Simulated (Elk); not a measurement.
Crystal: SrO.

```
CELL_PARAMETERS angstrom
0.00000 2.56630 2.56630
2.56630 0.00000 2.56630
2.56630 2.56630 0.00000
ATOMIC_POSITIONS crystal
Sr 0.50000 0.50000 0.50000
O 0.00000 0.00000 0.00000
```

Base run:

| Item | Value |
| --- | --- |
| Program | Elk 11.2.3 (patched build) |
| Functional | PBEsol |
| Potentials or basis | APW+lo |
| rgkmax | 8 |
| k mesh | 9 × 9 × 9 |
| Occupations | fermi-dirac, width 0.05 eV |
| Spin | no spin polarisation |

Its results: band gap on the k mesh 3.26 eV, indirect (least direct gap 3.35 eV).

Problem. The run is repeated on the same cell with these changes: functional from PBEsol to PBE. What comes out?

Solution. Band gap on the k mesh 3.38 eV, indirect (least direct gap 3.46 eV).

A k mesh can miss the band edges.

Not every run made on this cell is shown here.

Wall time of the runs with 2 atoms in the input: PBEsol band structure, 5.8 s on 4 threads of Arm Neoverse V2; PBE band structure, 18 s on 2 threads of Arm Neoverse N1. Each time covers all that its run computed. The hosts were shared, so the times are rough.
